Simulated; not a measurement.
**Bands of Y**

```
Y
1.0
     0.00000    2.48500    2.48500
     2.48500    0.00000    2.48500
     2.48500    2.48500    0.00000
Y
1
Cartesian
  0.0000 0.0000 0.0000
```

The cell is COD entry 1534898, as deposited and not checked against the literature; nothing was relaxed.

These are results of an electronic-structure code, DFT, r2SCAN, all-electron LAPW, scalar-relativistic, not measurements.

Sampling and basis: a Γ-centred 14×14×14 k mesh, Fermi–Dirac smearing of 0.03 eV, basis error target 1 meV/atom, no spin polarisation.

Points in fractions of the reciprocal vectors of this cell: Γ (0, 0, 0), X (0.5, 0, 0.5), U (0.625, 0.25, 0.625), K (0.375, 0.375, 0.75), L (0.5, 0.5, 0.5), W (0.5, 0.25, 0.75). The path joins them by straight lines in the order Γ–X–U–K–Γ–L–W–X; legs that retrace an earlier one aren't tabulated. Energies are in eV from the Fermi level.

Problem. Is there a gap?

Solution. none: with an odd electron count and no spin polarisation the bands can't all be full, a metal in this set-up (spin order or a larger cell could open a gap).

Problem. List the levels between -5 and 2.5 eV at the symmetry points.

Solution. 
Γ: 2.09 (×3)
X: -1.97, -0.98, 2.34
U: -1.13, -0.53, 1.18
K: -1.13, -0.53, 1.18
L: -2.09, 0.65, 1.88 (×2)
W: -0.90, 0.29 (×2)

Time and hardware: the run behind this needed 7.2 s on one thread (processor not recorded). The program was a development build.
